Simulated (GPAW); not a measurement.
ScGa3:

```
Ga Sc
1.0
     4.09500    0.00000    0.00000
     0.00000    4.09500    0.00000
     0.00000    0.00000    4.09500
Ga Sc
3 1
Direct
  0.50000 0.50000 0.00000
  0.50000 0.00000 0.50000
  0.00000 0.50000 0.50000
  0.00000 0.00000 0.00000
```

| Quantity | Value |
| --- | --- |
| Program | GPAW 26.7.0 |
| Task | relaxation of cell and atoms |
| Functional | RPBE |
| Dispersion | D4 |
| Potentials or basis | the program's PAW data sets (release 1.2.1) made for this functional |
| Cutoff | 600 eV |
| Basis | pw |
| k mesh | 7 × 7 × 7 |
| Occupations | fermi-dirac, width 0.05 eV |
| Spin | no spin polarisation |

At the start: pressure -3.9 GPa; volume 17.17 Å³/atom.

Problem. How do energy, volume and symmetry change on relaxing?

Solution. Over 7 steps the energy falls by 11.7 meV/atom and the volume is 16.27 Å³/atom (-5.2 %); space group Pm-3m (No. 221, to 0.05 Å).

Step by step:
| step | energy change (eV) | largest force (eV/Å) | pressure (GPa) | volume (Å³) |
| --- | --- | --- | --- | --- |
| 1 | 0.0000 | 0.0000 | -3.88 | 68.67 |
| 2 | -0.0052 | 0.0000 | -3.68 | 68.46 |
| 3 | -0.0145 | 0.0000 | -3.28 | 68.04 |
| 4 | -0.0259 | 0.0000 | -2.68 | 67.45 |
| 5 | -0.0368 | 0.0000 | -1.88 | 66.73 |
| 6 | -0.0446 | 0.0000 | -0.91 | 65.92 |
| 7 | -0.0469 | 0.0000 | 0.20 | 65.07 |

Final structure:
```
Ga Sc
1.0
     4.02208    0.00000    0.00000
     0.00000    4.02208    0.00000
     0.00000    0.00000    4.02208
Ga Sc
3 1
Cartesian
  2.0110 2.0110 0.0000
  2.0110 0.0000 2.0110
  0.0000 2.0110 2.0110
  0.0000 0.0000 0.0000
```

Caveat: the real-space grid changes only in steps as the cell moves; pairwise dispersion overbinds metals, which lowers pressure and volume.

Cost: the RPBE+D4 cell relaxation behind this (4 atoms in its input) took 2.1 min on one thread of Arm Neoverse V1. The host was shared with other jobs, which can slow a run.
